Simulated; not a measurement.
Crystal: KSe.

```
Se K
1.0
     0.00000    3.37271    3.37271
     3.37271    0.00000    3.37271
     3.37271    3.37271    0.00000
Se K
1 1
Direct
  0.50000 0.50000 0.50000
  0.00000 0.00000 0.00000
```

The cell comes from a database or a generator and needn't be the stable form of this composition.

Base run:

| Item | Value |
| --- | --- |
| Program | unnamed code |
| Functional | RPBE |
| Potentials or basis | all-electron LAPW, scalar-relativistic |
| Cutoff | 121 eV (chosen from the basis error) |
| Basis error allowed | 0.001 eV/atom |
| k mesh | 7 × 7 × 7 |
| Occupations | gaussian, width 0.05 eV |
| Spin | no spin polarisation |

Its results: band gap on the k mesh none (metal or under the smearing width); pressure 1.0 GPa.

Task: The run is repeated on the same cell with these changes: functional from RPBE to PBE; occupations from gaussian, width 0.05 eV to gaussian, width 0.02 eV. What comes out?

Result: Band gap on the k mesh none (metal or under the smearing width); pressure -0.2 GPa.

Wall time of the runs with 2 atoms in the input: PBE single point, 3 s; RPBE single point, 3 s. They ran on one thread of Arm Neoverse V2. Each time covers all that its run computed. The hosts were shared, and the program was a development build.
